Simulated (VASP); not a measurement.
# TiSe (P6_3/mmc) in VASP: further runs, part 2 of 2

VASP 6.6.1.

### Step 5. Single point, PBE

File INCAR:

```
PREC     = Accurate       # precision mode
ENCUT    = 350            # plane-wave cutoff, eV
EDIFF    = 1E-6           # SCF threshold, eV
ISMEAR   = 0              # smearing method
SIGMA    = 0.05           # smearing width, eV
LREAL    = F              # projectors in reciprocal space
LASPH    = T              # aspherical terms in the spheres
NELM     = 100            # most SCF steps
ALGO     = Normal         # electronic algorithm
ISIF     = 2              # what is computed and relaxed
LWAVE    = F              # write WAVECAR
LCHARG   = F              # write CHGCAR
GGA      = PE             # functional
ADDGRID  = F
```

File KPOINTS:

```
Automatic mesh
0
Gamma
  2 2 1
```

File POSCAR:

```
TiSe
1.0
    3.5590000000      0.0000000000      0.0000000000
   -1.7795000000      3.0821844121      0.0000000000
    0.0000000000      0.0000000000      6.2200000000
Se Ti
2 2
Direct
    0.6666666667      0.3333333333      0.7500000000
    0.3333333333      0.6666666667      0.2500000000
    0.0000000000      0.0000000000      0.5000000000
    0.0000000000      0.0000000000      0.0000000000
```

Potentials or basis: VASP PAW PBE potentials, release 64 (Se, Ti_sv).

Run with:

```bash
$ cat potpaw_PBE.64/Se/POTCAR potpaw_PBE.64/Ti_sv/POTCAR > POTCAR
$ mpirun -np 1 vasp_std > vasp.out
```

OUTCAR:

```text
PREC = Accurate
   ENCUT = 350
   EDIFF = 1E-6
   ISMEAR = 0
   LREAL = F
   LASPH = T
   NELM = 100
   ISIF = 2
   GGA = PE

 Found      2 irreducible k-points:

 Following reciprocal coordinates:
            Coordinates               Weight
  0.000000  0.000000  0.000000      1.000000
  0.500000 -0.000000  0.000000      3.000000
   k-points           NKPTS =      2   k-points in BZ     NKDIM =      2   number of bands    NBANDS=     22
   number of dos      NEDOS =    301   number of ions     NIONS =      4
   total plane-waves  NPLWV =  23040
   dimension x,y,z NGX =    24 NGY =   24 NGZ =   40
   dimension x,y,z NGXF=    48 NGYF=   48 NGZF=   80
   ions per type =               2   2
   NGX,Y,Z   is equivalent  to a cutoff of  11.21, 11.21, 10.69 a.u.
   NGXF,Y,Z  is equivalent  to a cutoff of  22.42, 22.42, 21.38 a.u.
 SYSTEM =  unknown system
   PREC   = accura    normal or accurate (medium, high low for compatibility)
   ISTART =      0    job   : 0-new  1-cont  2-samecut
   ICHARG =      2    charge: 1-file 2-atom 10-const
   ISPIN  =      1    spin polarized calculation?
   LNONCOLLINEAR =      F non collinear calculations
   LSORBIT =      F    spin-orbit coupling
   LASPH  =      T    aspherical Exc in radial PAW
   ENCUT  =  350.0 eV  25.72 Ry    5.07 a.u.   5.43  5.43  9.49*2*pi/ulx,y,z
[... 62 lines left out ...]
      3     -25.3815      2.00000
      4     -25.1577      2.00000
      5     -25.1491      2.00000
      6     -25.1491      2.00000
[... 14 lines left out ...]
     21       8.2564      1.93167
     22       9.7326      0.00000

 k-point     2 :       0.5000   -0.0000    0.0000
  band No.  band energies     occupation
      1     -48.8929      2.00000
      2     -48.8734      2.00000
      3     -25.3548      2.00000
      4     -25.2440      2.00000
      5     -25.2057      2.00000
      6     -25.1705      2.00000
[... 14 lines left out ...]
     21       9.8799      0.00000
     22      10.0174      0.00000

------------------------ aborting loop because EDIFF is reached ----------------------------------------

  FORCE on cell =-STRESS in cart. coord.  units (eV):
  Direction    XX          YY          ZZ          XY          YZ          ZX
  --------------------------------------------------------------------------------------
  -------------------------------------------------------------------------------------
  Total        7.6977492      7.6977492     -5.6840897      0.0000000      0.0000000      0.0000000
  in kB      180.7579257    180.7579257   -133.4733347      0.0000000      0.0000000      0.0000000
  external PRESSURE =      76.0141722 kB  Pullay stress =       0.0000000 kB

 VOLUME and BASIS-vectors are now :
 -----------------------------------------------------------------------------
  energy-cutoff  :      350.00
  volume of cell :       68.23
      direct lattice vectors                 reciprocal lattice vectors
     3.559000000  0.000000000  0.000000000     0.280977803  0.162222610  0.000000000
    -1.779500000  3.082184412  0.000000000     0.000000000  0.324445220  0.000000000
     0.000000000  0.000000000  6.220000000     0.000000000  0.000000000  0.160771704

 POSITION                                       TOTAL-FORCE (eV/Angst)
 -----------------------------------------------------------------------------------
      1.77950      1.02739      4.66500        -0.000000      0.000000      0.000000
     -0.00000      2.05479      1.55500         0.000000     -0.000000      0.000000
      0.00000      0.00000      3.11000         0.000000      0.000000      0.000000
      0.00000      0.00000      0.00000         0.000000      0.000000      0.000000
 -----------------------------------------------------------------------------------
    total drift:                               -0.000000      0.000000     -0.000000

  FREE ENERGIE OF THE ION-ELECTRON SYSTEM (eV)
  ---------------------------------------------------
  free  energy   TOTEN  =       -26.5582393979 eV

  energy  without entropy=      -26.5524846965  energy(sigma->0) =      -26.55536205
```

OSZICAR:

```text
N       E                     dE             d eps       ncg     rms          rms(c)
DAV:   1     0.330994075259E+03    0.33099E+03   -0.14751E+04    88   0.136E+03
DAV:   2     0.108665754809E+02   -0.32013E+03   -0.31578E+03    88   0.437E+02
DAV:   3    -0.277193194616E+02   -0.38586E+02   -0.38410E+02   168   0.134E+02
DAV:   4    -0.297511095349E+02   -0.20318E+01   -0.20020E+01   120   0.247E+01
DAV:   5    -0.298825831225E+02   -0.13147E+00   -0.13146E+00   124   0.517E+00    0.151E+01
DAV:   6    -0.265655296798E+02    0.33171E+01   -0.22557E+01    94   0.399E+01    0.404E+00
DAV:   7    -0.265699499266E+02   -0.44202E-02   -0.95121E-01   106   0.778E+00    0.278E+00
DAV:   8    -0.265586795055E+02    0.11270E-01   -0.88963E-02   126   0.304E+00    0.405E-01
DAV:   9    -0.265578263230E+02    0.85318E-03   -0.11236E-02   118   0.978E-01    0.225E-01
DAV:  10    -0.265582364429E+02   -0.41012E-03   -0.14972E-03   128   0.319E-01    0.431E-02
DAV:  11    -0.265582395357E+02   -0.30928E-05   -0.83928E-05   110   0.657E-02    0.162E-02
DAV:  12    -0.265582388852E+02    0.65051E-06   -0.16115E-05   112   0.317E-02    0.440E-03
DAV:  13    -0.265582393979E+02   -0.51266E-06   -0.79343E-07    72   0.621E-03
   1 F= -.26558239E+02 E0= -.26555362E+02  d E =-.575470E-02
```

stdout:

```text
POSCAR found type information on POSCAR SeTi
 POSCAR found :  2 types and       4 ions
 scaLAPACK will be used
 LDA part: xc-table for (Slater+PW92), standard interpolation
 POSCAR, INCAR and KPOINTS ok, starting setup
 FFT: planning ... GRIDC
 FFT: planning ... GRID_SOFT
 FFT: planning ... GRID
 WAVECAR not read
 entering main loop
```

Wall time 11 s (1 thread of AMD EPYC 7R43 (Zen 3), shared host); peak memory 0.11 GiB.

These settings aren't checked as converged: the numbers below hold their error.

What came out:

* Free energy: -26.5582 eV
* Pressure: 7.6 GPa
* Band gap on the k mesh: none (metal or under the smearing width)

Caveat: the k mesh is coarse (spacing up to 1.02 Å⁻¹), so the values aren't converged.

### Step 6. For comparison

An earlier run on the cell as given: functional PBEsol; potentials or basis VASP PAW PBE potentials, release 64 (Se, Ti_sv); cutoff 520 eV; k mesh 9 × 9 × 5; occupations fermi-dirac, width 0.05 eV; no spin polarisation.

* Pressure: -0.4 GPa
* Band gap on the k mesh: none (metal or under the smearing width)
